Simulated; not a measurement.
Ca2TiSi2SnO10 — 119Sn Mössbauer parameters

Cell: a Materials Project structure (computed, not necessarily an observed phase), atoms as given.

Space group P-1 (No. 2); a = 5.5641, b = 5.5700, c = 7.2228 Å, α = 104.08°, β = 104.23°, γ = 105.66°.

```csv
site,Wyckoff,site symmetry,x,y,z
Ca,2i,1,0.1728,0.8380,0.7553
Ti,1e,-1,0.5000,0.5000,0.0000
Si,2i,1,0.1761,0.8145,0.2465
Sn,1h,-1,0.5000,0.5000,0.5000
O7,2i,1,0.2378,0.1092,0.4066
O8,2i,1,0.1214,0.2514,0.9128
O11,2i,1,0.5773,0.4217,0.2409
O13,2i,1,0.6104,0.1894,0.8783
O14,2i,1,0.1735,0.6072,0.3767
```

One atom of each set is listed.

Level of theory: DFT, PBE, plane waves and PAW, scalar-relativistic, 420 eV cutoff, Γ-centred 5×5×4 k-points, Fermi–Dirac smearing 0.02 eV.

Isomer shifts (against SnO₂) follow from the electron density at the nucleus, δ = α(ρ − ρ₀), with α = 0.099 mm s⁻¹ a₀³ and ρ₀ = 183191.44 a₀⁻³ from a line fitted to 8 measured compounds at this level of theory (rms miss 0.12 mm/s). ΔE_Q = ½eQV_zz(1 + η²/3)^½ with Q = -0.132 b for the 23.9 keV state.

(1) What would the 119Sn spectrum's parameters be?

Answers

(1) 

```tsv
site	atoms	first shell	ρ − ρ₀ (a₀⁻³)	δ (mm/s)	ΔE_Q (mm/s)	η
Sn	1	6 O at 1.99–2.12 Å	-0.1	-0.01	1.17	0.14
```

The shift of Sn is typical of Sn(IV) in an ionic setting.

Without spin–orbit coupling (the program notes it for Sn) the gradients can shift by some per cent, and by up to a factor of two, as the program warns.

The run took 44 s of wall time (44 s of CPU time) and 0.93 GiB at its peak, on 1 thread of Intel Xeon Platinum 8488C (Sapphire Rapids) (x86_64; 44 cores open to the job, memory cap 2.5 GiB, no GPU), a shared host with a load of 0.3 a core.
